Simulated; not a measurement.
Li$_{3}$Ga$_{2}$ (R-3m) under several functionals

Plane-wave DFT with scalar-relativistic PAW potentials. The same structure was relaxed (cell and atoms, symmetry kept) in separate runs at each level. No spin polarisation.

| level | cutoff (eV) | k mesh | V (Å³/atom) | a (Å) | c (Å) | B0 (GPa) |
| --- | --- | --- | --- | --- | --- | --- |
| PBE+D3(BJ) | 420 | 12×12×12 | 14.082 | 4.267 | 13.399 | – |
| PBEsol | 420 | 12×12×12 | 14.653 | 4.309 | 13.667 | 41 |
| r2SCAN | 500 | 12×12×12 | 14.888 | 4.327 | 13.774 | 42 |

Question: Where does PBE (420 eV, k mesh 12×12×12) fall?

Answer: V (Å³/atom) 15.248, a (Å) 4.372, c (Å) 13.815, B0 (GPa) 38. Its volume is the largest of the set. The usual order of volumes, PBEsol < PBE, holds here (14.653, 15.248 Å³/atom). As a rule PBEsol, built on the gradient expansion of slowly varying densities, lies between LDA and PBE; PBE's stronger gradient term for exchange weakens bonds. Adding D3 to PBE changes the volume by -7.6 %; the term is attractive, so it pulls cells in. In metals the pairwise form ignores screening by the conduction electrons, so it can pull in too far. r2SCAN lies 2.4 % under PBE in volume. B0 goes from 41.1 to 37.7 GPa as the volume grows by 4.1 %; on one curve with B' = 4.2 the volume alone, B ∝ V^(−B'), would give 34.8 GPa, and the rest of the difference is the functional's own stiffness.

Time and hardware: 25 of the runs behind this (inputs of 5 atoms) took 17 s to 8.6 min of wall time each (median 53 s), on one thread of various AMD EPYC, Arm Neoverse and Intel Xeon processors (where recorded). Some hosts were shared with other jobs. The program was a development build.
